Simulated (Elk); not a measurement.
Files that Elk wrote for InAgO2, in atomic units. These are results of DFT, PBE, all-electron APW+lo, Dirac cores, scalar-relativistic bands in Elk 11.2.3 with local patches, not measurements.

```
CELL_PARAMETERS angstrom
1.64437 0.94938 6.31863
-1.64437 0.94938 6.31863
0.00000 -1.89875 6.31863
ATOMIC_POSITIONS crystal
In 0.50000 0.50000 0.50000
Ag 0.00000 0.00000 0.00000
O 0.89018 0.89018 0.89018
O 0.10982 0.10982 0.10982
```

Structure from Materials Project entry mp-22660 (possibly hypothetical), not relaxed further.

The runs use a Γ-centred 12×12×12 k mesh, Fermi–Dirac smearing of 0.0816 eV, R·Kmax = 8 on the mean sphere radius, lmax = 10, no spin polarisation; no run of a second program bears this one out, and levels, gaps and moments can depend on Elk's basis and start.

EVALCORE.OUT

```
Species :    1 (In), atom :    1
 n =  1, l =  0, k =  1 :   -1018.895873    
 n =  2, l =  0, k =  1 :   -152.1485170    
 n =  2, l =  1, k =  1 :   -141.8549622    
 n =  2, l =  1, k =  2 :   -134.1048424    
 n =  3, l =  0, k =  1 :   -28.52229562    
 n =  3, l =  1, k =  1 :   -24.36889545    
 n =  3, l =  1, k =  2 :   -22.96900119    
 n =  3, l =  2, k =  2 :   -15.62527064    
 n =  3, l =  2, k =  3 :   -15.33846662    
 n =  4, l =  0, k =  1 :   -3.965424224    
Species :    2 (Ag), atom :    1
 n =  1, l =  0, k =  1 :   -929.9664035    
 n =  2, l =  0, k =  1 :   -136.5662004    
 n =  2, l =  1, k =  1 :   -126.8805238    
 n =  2, l =  1, k =  2 :   -120.4369431    
 n =  3, l =  0, k =  1 :   -24.72386648    
 n =  3, l =  1, k =  1 :   -20.87148259    
 n =  3, l =  1, k =  2 :   -19.73421168    
 n =  3, l =  2, k =  2 :   -12.91658759    
 n =  3, l =  2, k =  3 :   -12.68754847    
Species :    3 (O), atom :    1
 n =  1, l =  0, k =  1 :   -18.35058288    
Species :    3 (O), atom :    2
 n =  1, l =  0, k =  1 :   -18.35058288
```

LINENGY.OUT

```
Species : 1 (In), atom : 1
 APW functions :
  l = 0, energy derivative = 0 :   0.1500000000    
  l = 1, energy derivative = 0 :   0.1500000000    
  l = 2, energy derivative = 0 :   0.1500000000    
  l = 3, energy derivative = 0 :   0.1500000000    
  l = 4, energy derivative = 0 :   0.1500000000    
  l = 5, energy derivative = 0 :   0.1500000000    
  l = 6, energy derivative = 0 :   0.1500000000    
  l = 7, energy derivative = 0 :   0.1500000000    
  l = 8, energy derivative = 0 :   0.1500000000    
  l = 9, energy derivative = 0 :   0.1500000000    
  l = 10, energy derivative = 0 :   0.1500000000    
 local-orbital functions :
  l.o. = 1, l = 0, energy derivative = 0 :   0.1500000000    
  l.o. = 1, l = 0, energy derivative = 1 :   0.1500000000    
  l.o. = 2, l = 1, energy derivative = 0 :   0.1500000000    
  l.o. = 2, l = 1, energy derivative = 1 :   0.1500000000    
  l.o. = 3, l = 2, energy derivative = 0 :   0.1500000000    
  l.o. = 3, l = 2, energy derivative = 1 :   0.1500000000    
  l.o. = 4, l = 1, energy derivative = 0 :   0.1500000000    
  l.o. = 4, l = 1, energy derivative = 0 :   -2.440565005    
  l.o. = 5, l = 2, energy derivative = 0 :   0.1500000000    
  l.o. = 5, l = 2, energy derivative = 0 :  -0.2283591838    
Species : 2 (Ag), atom : 1
 APW functions :
  l = 0, energy derivative = 0 :   0.1500000000    
  l = 1, energy derivative = 0 :   0.1500000000    
  l = 2, energy derivative = 0 :   0.1500000000    
  l = 3, energy derivative = 0 :   0.1500000000    
  l = 4, energy derivative = 0 :   0.1500000000    
  l = 5, energy derivative = 0 :   0.1500000000    
  l = 6, energy derivative = 0 :   0.1500000000    
  l = 7, energy derivative = 0 :   0.1500000000    
  l = 8, energy derivative = 0 :   0.1500000000    
  l = 9, energy derivative = 0 :   0.1500000000    
  l = 10, energy derivative = 0 :   0.1500000000    
 local-orbital functions :
  l.o. = 1, l = 0, energy derivative = 0 :   0.1500000000    
  l.o. = 1, l = 0, energy derivative = 1 :   0.1500000000    
  l.o. = 2, l = 1, energy derivative = 0 :   0.1500000000    
  l.o. = 2, l = 1, energy derivative = 1 :   0.1500000000    
  l.o. = 3, l = 2, energy derivative = 0 :   0.1500000000    
  l.o. = 3, l = 2, energy derivative = 1 :   0.1500000000    
  l.o. = 4, l = 0, energy derivative = 0 :   0.1500000000    
  l.o. = 4, l = 0, energy derivative = 0 :   -3.103325972    
  l.o. = 5, l = 1, energy derivative = 0 :   0.1500000000    
  l.o. = 5, l = 1, energy derivative = 0 :   -1.759255806    
  l.o. = 6, l = 2, energy derivative = 0 :   0.1500000000    
  l.o. = 6, l = 2, energy derivative = 0 :   0.1971709645    
Species : 3 (O), atom : 1
 APW functions :
  l = 0, energy derivative = 0 :   0.1500000000    
  l = 1, energy derivative = 0 :   0.1500000000    
  l = 2, energy derivative = 0 :   0.1500000000    
  l = 3, energy derivative = 0 :   0.1500000000    
  l = 4, energy derivative = 0 :   0.1500000000    
  l = 5, energy derivative = 0 :   0.1500000000    
  l = 6, energy derivative = 0 :   0.1500000000    
  l = 7, energy derivative = 0 :   0.1500000000    
  l = 8, energy derivative = 0 :   0.1500000000    
  l = 9, energy derivative = 0 :   0.1500000000    
  l = 10, energy derivative = 0 :   0.1500000000    
 local-orbital functions :
  l.o. = 1, l = 0, energy derivative = 0 :   0.1500000000    
  l.o. = 1, l = 0, energy derivative = 1 :   0.1500000000    
  l.o. = 2, l = 1, energy derivative = 0 :   0.1500000000    
  l.o. = 2, l = 1, energy derivative = 1 :   0.1500000000    
  l.o. = 3, l = 0, energy derivative = 0 :   0.1500000000    
  l.o. = 3, l = 0, energy derivative = 0 :  -0.4599938702E-01
  l.o. = 4, l = 1, energy derivative = 0 :   0.1500000000    
  l.o. = 4, l = 1, energy derivative = 1 :   0.1500000000    
  l.o. = 4, l = 1, energy derivative = 2 :   0.1500000000    
Species : 3 (O), atom : 2
 APW functions :
  l = 0, energy derivative = 0 :   0.1500000000    
  l = 1, energy derivative = 0 :   0.1500000000    
  l = 2, energy derivative = 0 :   0.1500000000    
  l = 3, energy derivative = 0 :   0.1500000000    
  l = 4, energy derivative = 0 :   0.1500000000    
  l = 5, energy derivative = 0 :   0.1500000000    
  l = 6, energy derivative = 0 :   0.1500000000    
  l = 7, energy derivative = 0 :   0.1500000000    
  l = 8, energy derivative = 0 :   0.1500000000    
  l = 9, energy derivative = 0 :   0.1500000000    
  l = 10, energy derivative = 0 :   0.1500000000    
 local-orbital functions :
  l.o. = 1, l = 0, energy derivative = 0 :   0.1500000000    
  l.o. = 1, l = 0, energy derivative = 1 :   0.1500000000    
  l.o. = 2, l = 1, energy derivative = 0 :   0.1500000000    
  l.o. = 2, l = 1, energy derivative = 1 :   0.1500000000    
  l.o. = 3, l = 0, energy derivative = 0 :   0.1500000000    
  l.o. = 3, l = 0, energy derivative = 0 :  -0.4599938702E-01
  l.o. = 4, l = 1, energy derivative = 0 :   0.1500000000    
  l.o. = 4, l = 1, energy derivative = 1 :   0.1500000000    
  l.o. = 4, l = 1, energy derivative = 2 :   0.1500000000
```

EFG.OUT

```
(electric field gradient tensor is in Cartesian coordinates)
Species :    1 (In), atom :    1
 EFG tensor :
  0.3758251111      0.7516473513E-16  0.6383249291E-16
  0.7516473513E-16  0.3758251111     -0.4033174018E-12
  0.6383249291E-16 -0.4033174018E-12 -0.7516502223    
 trace :  -0.1776356839E-14
 eigenvalues :
 -0.7516502223      0.3758251111      0.3758251111    
Species :    2 (Ag), atom :    1
 EFG tensor :
 -0.8875732582     -0.2408146524E-17 -0.1466093602E-15
 -0.2408146524E-17 -0.8875732582      0.8798900896E-13
 -0.1466093602E-15  0.8798900896E-13   1.775146516    
 trace :   0.1532107774E-13
 eigenvalues :
 -0.8875732582     -0.8875732582       1.775146516    
Species :    3 (O), atom :    1
 EFG tensor :
  0.1513546875     -0.1763185060E-15 -0.9656361743E-16
 -0.1763185060E-15  0.1513546875     -0.1041763386E-11
 -0.9656361743E-16 -0.1041763386E-11 -0.3027093749    
 trace :   0.3330669074E-15
 eigenvalues :
 -0.3027093749      0.1513546875      0.1513546875    
Species :    3 (O), atom :    2
 EFG tensor :
  0.1513546875     -0.1523729373E-15 -0.1107401437E-15
 -0.1523729373E-15  0.1513546875     -0.1045053351E-11
 -0.1107401437E-15 -0.1045053351E-11 -0.3027093749    
 trace :   0.5551115123E-15
 eigenvalues :
 -0.3027093749      0.1513546875      0.1513546875
```

(1) Convert the first atom's largest eigenvalue in EFG.OUT to Vzz in SI units.

(2) The reference level, the valence-band top, lies at 0.21700 Ha. How far below it, in eV, is the 4s level of the first atom?

Answers

(1) Elk prints second derivatives of an electron's potential energy, so Vzz = −(-0.7517) × 9.7174×10²¹ V/m² = 7.30×10²¹ V/m².

(2) 113.81 eV.

The Elk run behind this (4 atoms in its input) needed 11 min of wall time on one thread (processor not recorded). Launch command: `OMP_NUM_THREADS=1 elk`.
